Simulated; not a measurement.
All numbers below come from DFT PBE, scalar-relativistic, plane waves, PAW. All cells share a 420 eV cutoff and Γ-centred k meshes spaced at most about 0.3 Å⁻¹ (about 0.25 or finer for metals, 2π included). No spin polarisation.

Each guess is relaxed in cell and atoms at zero pressure, on a coarse mesh first where it starts far from rest and then on a converged one. The steps can't lower the symmetry of the start, but it can rise. Energies are static (0 K, no zero-point motion).

Two unrelaxed guesses for HfSeS:

A.

```yaml
crystal:
  lattice:
    - [2.72972, -3.64833, 0.00000]
    - [2.72972, 3.64833, 0.00000]
    - [0.00000, 0.00000, 7.47732]
  atoms:
    - { symbol: Hf, position: [0.58158, 0.41842, 0.75000] }
    - { symbol: Hf, position: [0.41842, 0.58158, 0.25000] }
    - { symbol: Se, position: [0.89271, 0.10729, 0.75000] }
    - { symbol: Se, position: [0.10729, 0.89271, 0.25000] }
    - { symbol: S, position: [0.01761, 0.01761, 0.50000] }
    - { symbol: S, position: [0.98239, 0.98239, 0.00000] }
```

B.

```yaml
crystal:
  lattice:
    - [4.63507, 0.00000, 0.00000]
    - [-2.31754, 4.01409, 0.00000]
    - [0.00000, 0.00000, 7.94003]
  atoms:
    - { symbol: Hf, position: [0.00000, 0.00000, 0.74367] }
    - { symbol: Hf, position: [0.00000, 0.00000, 0.24367] }
    - { symbol: Se, position: [0.66667, 0.33333, 0.54125] }
    - { symbol: Se, position: [0.33333, 0.66667, 0.04125] }
    - { symbol: S, position: [0.66667, 0.33333, 0.97405] }
    - { symbol: S, position: [0.33333, 0.66667, 0.47405] }
```

**Question.** Which guess leads to the lower structure, and by how much?

**Answer.** B ends lower, by 120 meV/atom. A: C222_1 at 24.8 Å³/atom → Cmcm at 21.2 Å³/atom; B: P6_3mc at 24.6 Å³/atom → P6_3mc at 27.0 Å³/atom. Counting S or Se atoms around Hf (for each partner element, those within 1.25 times its shortest distance or 1.15 times the sum of covalent radii, where it is the nearest in units of that sum or under 1.3), the end of A and the end of B both have Hf 6. End of A. Conventional cell: a = 3.469 Å, b = 11.512 Å, c = 6.375 Å. Around Hf lie 2 Se at 2.62 Å and 4 S at 2.62 Å; Se has 2 Hf at 2.62 Å; S is surrounded by 4 Hf at 2.62 Å. End of B. Conventional cell: a = 3.609 Å, c = 14.344 Å. Hf has 3 S at 2.57 Å and 3 Se at 2.71 Å; around Se lie 3 Hf at 2.71 Å; around S lie 3 Hf at 2.57 Å.

Ends held by symmetry can be saddle points. Neither end is the lowest form computed: that has space group P3m1 (No. 156), is reached from a Materials Project cell and lies 192 meV/atom below the better end. Weakly bound directions are ill-defined at this level, which has no dispersion term (P6_3mc), and this can change margins and order among such cells. Spin–orbit coupling, which can matter for Hf, is left out. Some candidate types were left out of the draw beforehand, so a known form may be missing.
